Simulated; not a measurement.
A plane-wave DFT run (scalar-relativistic PAW potentials unless the input names others): input and command.

```yaml
crystal:
  lattice:
    - [-1.5763424572, 1.5763424572, 1.5763424572]
    - [1.5763424572, -1.5763424572, 1.5763424572]
    - [1.5763424572, 1.5763424572, -1.5763424572]
  atoms:
    - { symbol: Mn, position: [0.0, 0.0, 0.0], spin: 4.22 }
basis:
  ecutwfc: 500
kpoints:
  mp_grid: { grid: [18, 18, 18] }
hamiltonian:
  xc: r2scan
scf:
  max_iter: 75
output:
  forces: true
  eigenvalues: true
  stress: true
magnetization:
  spin_polarized: true
relax:
  adjacent_minimum: "off"
  f_tol: 0.01
  max_steps: 60
  cell: { stress_tol: 0.1 }
```

```bash
dft run input.yaml --threads 1 --pin off --max-ram 2560MiB --backend cpu --events-out ev --progress --plain --runs-dir out
```

**Question.** What will the program do with this input?

**Answer.** The program refuses it, because of no occupation method (scf.occupations: {"method": "gaussian", "width": 0.1} → not typed). With the sound run's settings it is accepted.

Abridged log:
```
Error: YAML parse error: `scf.occupations.method` is required: fixed only where the cell keeps a band gap throughout the run, explicit beside scf.occupations.values (under evaluate: without them), else a smearing such as fermi_dirac (scf.occupations.width is optional; its entry in the input reference gives the default)
```